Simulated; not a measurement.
## Pressure against volume: TiNi

```cif
data_structure
_symmetry_space_group_name_H-M 'Pm-3m'
_symmetry_Int_Tables_number 221
_cell_length_a 2.9881
_cell_length_b 2.9881
_cell_length_c 2.9881
_cell_angle_alpha 90.000
_cell_angle_beta 90.000
_cell_angle_gamma 90.000
_cell_volume 26.68
loop_
_atom_site_label
_atom_site_type_symbol
_atom_site_symmetry_multiplicity
_atom_site_Wyckoff_symbol
_atom_site_fract_x
_atom_site_fract_y
_atom_site_fract_z
_atom_site_occupancy
Ti1 Ti 1 b 0.50000 0.50000 0.50000 1
Ni1 Ni 1 a 0.00000 0.00000 0.00000 1
```

The runs use the primitive cell with vectors (2.988, 0.000, 0.000), (0.000, 2.988, 0.000), (0.000, 0.000, 2.988) Å, to which the k mesh refers.

The cell is the one relaxed in the Materials Project (mp-571), not relaxed further here; entries there can be hypothetical.

Spin polarisation is left out, and whether a magnetic state lies lower isn't shown here.

Levels of theory: DFT, r2SCAN, all-electron LAPW, scalar-relativistic; DFT, r2SCAN, PAW with the program's default frozen-core files, scalar-relativistic.

For LAPW: a Γ-centred 14×14×14 k mesh, Fermi–Dirac smearing of 0.05 eV, basis error target 1 meV/atom, no spin polarisation. PAW takes a cutoff of 500 eV at this cell (files made with PBE, cores remade for this functional). The runs share mesh, smearing and spin set-up. Plane-wave (PAW) pressures include the program's estimate of the Pulay term.

The cell above is scaled evenly, with fractional coordinates and shape held.

```tsv
V/V(cell)	V (Å³/atom)	P, LAPW (GPa)	P, PAW (GPa)	free energy over the lowest listed, PAW (meV/atom)
0.9405	12.546	12.20	12.23	29.0
0.9700	12.939	5.74	5.75	7.1
1.0000	13.340	0.10	0.10	0.0
1.0300	13.740	?	?	?
1.0600	14.140	-8.86	-8.88	23.1
```

Q: Fill in the row V/V(cell) = 1.0300.

A: P, LAPW (GPa) = -4.73, P, PAW (GPa) = -4.74, free energy over the lowest listed, PAW (meV/atom) = 6.0.

Q: What do Birch–Murnaghan fits to the pressures give?

A: LAPW: V0 = 13.35 Å³/atom, B0 = 173 GPa, B0′ = 4.2; PAW: V0 = 13.35 Å³/atom, B0 = 174 GPa, B0′ = 4.2.

PAW's V0 lies 0.00 % from the all-electron value and its B0 0.2 %. Symmetry fixes shape and coordinates here, so this is the relaxed modulus.

Timing: 10 timed runs behind this (inputs of 2 atoms) took 5.6 to 19 s of wall time each (median 15 s), on one thread (processor not recorded). Launch command: `dft run input.yaml --threads 1 --pin off --max-ram 2048MiB --backend cpu --events-out ev --progress --plain --runs-dir out`. The program was a development build.
